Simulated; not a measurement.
**Ca₃WO₆ — Ca-43 NMR of the central transition**

Cell: an entry of the Crystallography Open Database (COD), ions relaxed with PBE at fixed cell.

Space group P2_1/c (No. 14); a = 5.5518, b = 5.8100, c = 9.7278 Å, β = 124.61°.

| site | Wyckoff | site symmetry | x | y | z |
| --- | --- | --- | --- | --- | --- |
| Ca1 | 4e | 1 | 0.2276 | 0.4424 | 0.7435 |
| Ca5 | 2c | -1 | 0.0000 | 0.5000 | 0.0000 |
| W | 2b | -1 | 0.5000 | 0.0000 | 0.0000 |
| O9 | 4e | 1 | 0.2607 | 0.7234 | 0.9276 |
| O13 | 4e | 1 | 0.1643 | 0.1761 | 0.9483 |
| O17 | 4e | 1 | 0.3919 | 0.0545 | 0.7748 |

One atom of each set is listed.

Computed with an electronic-structure code: DFT, PBE, plane waves and PAW, scalar-relativistic, 420 eV cutoff, Γ-centred 5×4×3 k-points, Fermi–Dirac smearing 0.02 eV.

Ca-43 has I = 7/2 and Q = -40.80 mb (Pyykkö 2018); at 23.5 T its Larmor frequency is ν₀ = 67.4 MHz. Only the quadrupole interaction is simulated: positions count from each site's isotropic chemical shift, and J coupling is left out, as are shift anisotropy and dipolar coupling, which fast spinning averages.

(1) Simulate the second-order pattern (fast magic-angle spinning, Gaussian broadening 0.03 kHz) of site Ca1 (8 O at 2.31–2.98 Å; also 2 Ca at 3.23–3.39 Å, 1 O at 3.40 Å).

## Answers

(1) The calculation gives C_Q = 2.73 MHz and η = 0.72, so ν_Q = 0.195 MHz and the centre of gravity lies at -4.90 ppm (-0.331 kHz).

```json
{"offset (kHz)": "-0.8062", "height": "0"}
{"offset (kHz)": "-0.7789", "height": "1"}
{"offset (kHz)": "-0.7517", "height": "7"}
{"offset (kHz)": "-0.7244", "height": "8"}
{"offset (kHz)": "-0.6972", "height": "9"}
{"offset (kHz)": "-0.6699", "height": "16"}
{"offset (kHz)": "-0.6427", "height": "22"}
{"offset (kHz)": "-0.6154", "height": "23"}
{"offset (kHz)": "-0.5882", "height": "24"}
{"offset (kHz)": "-0.5609", "height": "26"}
{"offset (kHz)": "-0.5337", "height": "27"}
{"offset (kHz)": "-0.5064", "height": "29"}
{"offset (kHz)": "-0.4792", "height": "32"}
{"offset (kHz)": "-0.4519", "height": "38"}
{"offset (kHz)": "-0.4247", "height": "66"}
{"offset (kHz)": "-0.3974", "height": "100"}
{"offset (kHz)": "-0.3702", "height": "82"}
{"offset (kHz)": "-0.3429", "height": "76"}
{"offset (kHz)": "-0.3157", "height": "85"}
{"offset (kHz)": "-0.2884", "height": "85"}
{"offset (kHz)": "-0.2612", "height": "66"}
{"offset (kHz)": "-0.2339", "height": "56"}
{"offset (kHz)": "-0.2067", "height": "50"}
{"offset (kHz)": "-0.1794", "height": "45"}
{"offset (kHz)": "-0.1522", "height": "42"}
{"offset (kHz)": "-0.1249", "height": "39"}
{"offset (kHz)": "-0.0977", "height": "37"}
{"offset (kHz)": "-0.0704", "height": "35"}
{"offset (kHz)": "-0.0432", "height": "33"}
{"offset (kHz)": "-0.0159", "height": "22"}
{"offset (kHz)": "0.0113", "height": "3"}
{"offset (kHz)": "0.0386", "height": "0"}
```

The run behind this (20 atoms in its input) took 92 s (wall time) on one thread of Intel Xeon 6975P-C (Granite Rapids). The command was `dft run input.yaml --threads 1 --pin off --max-ram 3072MiB --backend cpu --events-out ev --progress --plain --runs-dir out`. The host was shared, so the time is rough. The program was a development build.
